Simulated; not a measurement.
## A run on Fe3Co that went wrong

Someone meant to compute Fe3Co with PBEsol, plane waves and PAW and wrote this input.

```yaml
crystal:
  lattice:
    - [4.023579445, 0.0, 0.0]
    - [0.0, 4.023579445, 0.0]
    - [0.0, 0.0, 2.82770517]
  atoms:
    - { symbol: Fe, position: [0.5, 0.5, 0.0], spin: 2.6 }
    - { symbol: Fe, position: [0.5, 0.0, 0.5], spin: 2.87 }
    - { symbol: Fe, position: [0.0, 0.5, 0.5], spin: 2.87 }
    - { symbol: Co, position: [0.0, 0.0, 0.0], spin: 1.99 }
basis:
  ecutwfc: 420
kpoints:
  mp_grid: { grid: [10, 10, 14] }
hamiltonian:
  xc: pbesol
scf:
  occupations: { method: gaussian, width: 0.1 }
  max_iter: 2
  convergence: { accept_max_iter: true }
  initial_density: { chi_scale: 0, normalization: atom }
output:
  forces: true
  stress: true
  eigenvalues: true
  populations: true
magnetization:
  spin_polarized: true
```

Command:

```bash
dft run input.yaml --threads 1 --pin off --max-ram 2560MiB --backend cpu --events-out ev --progress --plain --runs-dir out
```

From the log (HF is the Harris–Foulkes energy, dr2 the density residual in eV):

```text
Pseudopotential: Co, paw, valence charge 17, recommended cutoff 420 eV (normal)
Crystal: 4 atoms, lattice volume = 45.778 Å³
Basis set: ecut = 420 eV, 913 PW (Γ), exchange–correlation on 54×54×40 points (8 copies of the dense FFT grid, shifted against one another)
Bands: 46, of which v1, the nominal top of the filled ones, is band 33 counted from 1 (32 counted from 0)
Symmetry: 16 space group operations
Space group: P4/mmm (ITA 123), of the structure as read, at distance tolerance 3.6e-5 Å
k-points: 168 of 1400
PAW frozen core: Fe, regenerated for the run's functional, and the local potential with it (the file was generated under x = pbe(κ = 0.804, μ = 0.2195), c = pbe(β = 0.0667))
PAW frozen core: Co, regenerated for the run's functional, and the local potential with it (the file was generated under x = pbe(κ = 0.804, μ = 0.2195), c = pbe(β = 0.0667))
Initial density: superposition of atomic densities
Starting moments: Σ|m| = 10.33 μB on 4 of 4 sites
SCF iter   1: HF=-18439.736562 eV  Δρ=8.32e-2 (↑7.29e-2 ↓8.32e-2) dr2=5.97e0  dr2_m=4.10e-1  M=8.995 μB ∫|m|=9.126 μB
spin=Collinear: Kerker preconditioning applied to the charge; magnetization (m = ρ↑ − ρ↓) channel mixes plain (no charge-response kernel on spin).
SCF iter   2: F=-18438.016002 eV  HF=-18439.628877 eV  Δρ=5.30e-2 (↑2.98e-2 ↓5.30e-2) dr2=1.65e0  dr2_m=2.94e-1  M=9.252 μB ∫|m|=9.449 μB
stopped at the declared iteration budget: scf.max_iter = 2 spent with dr2 = 1.7e0 eV against the standard gate 1.0e-7 eV (scf.convergence.accept_max_iter; the run is reported unconverged — every observable carries the unconverged density's error)
SCF 1 stopped at its iteration budget after 2 iterations (unconverged): F = -18438.016002 eV  dr2 = 1.65e0
SCF stopped at the declared iteration budget after 2 iterations (unconverged)
Magnetization: 9.2516 μB (37.1258 up, 27.8742 down)
Absolute magnetization: 9.4492 μB (∫|ρ↑−ρ↓|, with the PAW one-centre terms)
Per-site moments (μB) at R_I (Å): [(2.2314, 1.0143), (2.6874, 1.0143), (2.6874, 1.0143), (1.6249, 1.0143)]
Free energy (F): -18438.016002 eV
E sigma→0 (E₀):  -18438.010316 eV
Entropy (-TS):   -0.011371 eV (-2.843 meV/atom)
Fermi energy:    18.025038 eV
--- Forces (eV/Å), atoms counted from 1 ---
  atom   1  Fe     0.00000000    -0.00000000     0.00000000
  atom   2  Fe    -0.00000000    -0.00000000     0.00000000
  atom   3  Fe    -0.00000000     0.00000000     0.00000000
  atom   4  Co     0.00000000     0.00000000     0.00000000
--- Stress (GPa, compression-positive) ---
       -5.125307       0.000000       0.000000
        0.000000      -5.125307       0.000000
        0.000000       0.000000      -5.288792
  P = ⅓ Tr σ = -5.1798 GPa (-51.798 kbar)
```

Problem. Which fault does the input hold?
A. A total moment locked at a wrong value
B. An atom left out of the cell, with fixed occupations
C. An unconverged density accepted at the iteration limit
D. No empty bands beside a smearing
E. Starting moments far too small

Solution. C. The numbers come from a density that isn't self-consistent. The cure is a higher limit and no acceptance.

The change to the input (which also takes the starting density and starting moments of the reference run):

```diff
 crystal:
   atoms:
-    - { symbol: Fe, position: [0.5, 0.5, 0.0], spin: 2.6 }
-    - { symbol: Fe, position: [0.5, 0.0, 0.5], spin: 2.87 }
-    - { symbol: Fe, position: [0.0, 0.5, 0.5], spin: 2.87 }
+    - { symbol: Fe, position: [0.5, 0.5, 0.0], spin: 2.49 }
+    - { symbol: Fe, position: [0.5, 0.0, 0.5], spin: 2.83 }
+    - { symbol: Fe, position: [0.0, 0.5, 0.5], spin: 2.83 }
 scf:
-  max_iter: 2
-  convergence: { accept_max_iter: true }
-  initial_density: { chi_scale: 0, normalization: atom }
```

With the mended input the run converges and gives site moments (μB) Fe +2.37, Fe +2.61 (×2), Co +1.81, a pressure of -7.83 GPa.

Time of the mended run: 88 s on 1 thread of Arm Neoverse V1, with other jobs on the host, peak memory 0.81 GiB.